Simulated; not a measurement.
CH₃OH on several surfaces: where does it stick?

Plane-wave DFT, PBE+D3(BJ), scalar-relativistic PAW potentials, cutoff 420 eV, no spin-orbit coupling; no spin polarisation. One CH₃OH on the relaxed slab of each surface, relaxed from 1 to 3 starts; the lowest end is kept. E_ads counts from the clean slab and the free molecule, negative is bound, no zero-point or thermal terms.

| surface | area per molecule (Å²) | slab thickness (Å) |
| --- | --- | --- |
| W (Im-3m)(110), top plane W | 28 | 4.5 |
| WC (P-6m2)(101), top plane C | 44 | 6.0 |
| Si₃N₄ (P6_3/m)(100), top plane Si closed with F | 44 | 5.4 |
| C (Fd-3m)(110), top plane C | 36 | 6.3 |

Task: Order the surfaces by binding, and say what becomes of the molecule.

Result:
```csv
surface,E_ads (eV),ends as,lowest atom over the slab (Å)
"WC (P-6m2)(101), top plane C",-1.23,one piece,1.70
"W (Im-3m)(110), top plane W",-0.91,one piece,2.21
"Si₃N₄ (P6_3/m)(100), top plane Si closed with F",-0.60,one piece,0.48
"C (Fd-3m)(110), top plane C",-0.34,one piece,1.82
```

Task: What does that mean for selective growth or etching at 400 K?

Result: Where it stays in one piece the residence time is τ = 10⁻¹³ s × exp(−E_ads/k_BT): WC (P-6m2)(101), top plane C 10^2 s, W (Im-3m)(110), top plane W 10^-2 s, Si₃N₄ (P6_3/m)(100), top plane Si closed with F 10^-5 s, C (Fd-3m)(110), top plane C 10^-9 s. Times of over a second mean that it doesn't desorb within a process step: it stays, reacts or is displaced. The spread of 0.89 eV between the strongest and the weakest surface is 26 k_BT, which favours WC (P-6m2)(101), top plane C. Selectivity in a process also hangs on barriers, coverage, defects and the groups that really cover the surface; few starts were tried, so lower ends can exist.

Spin-orbit coupling, left out, matters for the members with heavy elements. Spin was left out for W (Im-3m)(110), top plane W, WC (P-6m2)(101), top plane C, C (Fd-3m)(110), top plane C, where a magnetic state may lie lower. The ideal cut has dangling bonds and almost no gap in C (Fd-3m)(110), top plane C; real faces reconstruct or are closed and bind more weakly. Slabs are thin, meshes coarse (errors of a tenth or two of an eV), and their faces ideal or simply closed, not reconstructed as in a reactor.

Cost: about 520 core-minutes for the runs cited, on Intel Xeon 6975P-C (Granite Rapids), AMD EPYC 7R43 (Zen 3), Intel Xeon Processor @ 2.70GHz and other processors (shared hosts).